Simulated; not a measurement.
The system is Sn.

```xyz
2
Lattice="-2.9401 2.9401 1.5993 2.9401 -2.9401 1.5993 2.9401 2.9401 -1.5993" Properties=species:S:1:pos:R:3 pbc="T T T"
Sn    0.0000    0.0000    0.0000
Sn    0.0000    2.9401    0.7997
```

Base run:

```yaml
Program: an electronic-structure code
Functional: PBE
Potentials_or_basis: all-electron LAPW, scalar-relativistic
Cutoff: 208 eV (chosen from the basis error)
Basis_error_allowed: 0.001 eV/atom
k_mesh: 9 × 9 × 9
Occupations: fermi-dirac, width 0.05 eV
Spin: no spin polarisation
```

Its results: pressure 1.4 GPa.

Question: The run is repeated on the same cell with these changes: functional from PBE to r2SCAN. What comes out?

Answer: Pressure -0.1 GPa.

Timing: of two timed runs behind this (inputs of 2 atoms), the shorter needed 26 s of wall time and the longer 41 s, on one thread of Arm Neoverse N1 or Arm Neoverse V1. The hosts were shared, and the program was a development build.
